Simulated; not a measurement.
# InRh: the effect of functional

InRh:

```xyz
2
Lattice="3.2172 0.0000 0.0000 0.0000 3.2172 0.0000 0.0000 0.0000 3.2172" Properties=species:S:1:pos:R:3 pbc="T T T"
In    1.6086    1.6086    1.6086
Rh    0.0000    0.0000    0.0000
```

The cell isn't the ideal one: volume scaled by 1.02.

Alike in all runs:

```yaml
Program: an electronic-structure code
Task: single point
Potentials_or_basis: built-in PAW
k_mesh: 8 × 8 × 8
Occupations: fermi-dirac, width 0.05 eV
Spin: no spin polarisation
```

| functional | cutoff | pressure (GPa) |
| --- | --- | --- |
| LDA | 420 eV (not typed: the program's choice for these potentials) | ? |
| PBEsol | 420 eV (not typed: the program's choice for these potentials) | -4.3 |
| r2SCAN | 500 eV (not typed: the program's choice for these potentials) | -2.1 |

Q: What does the run with functional LDA give?

A: Pressure -8.8 GPa.

Caveats: the PAW data sets come from PBE, with cores solved anew for the run's functional, which leaves a small shift of forces and pressure.

Runs at the PBE level aren't shown here.

Wall time of the runs with 2 atoms in the input: LDA single point, 3.6 s; PBEsol single point, 5.5 s; r2SCAN single point, 7 s. They ran on 2 threads of Intel Xeon at 2.5 GHz (Skylake/Cascade Lake). This isn't a like-for-like benchmark. The hosts were shared, so the times are rough. The program was a development build.
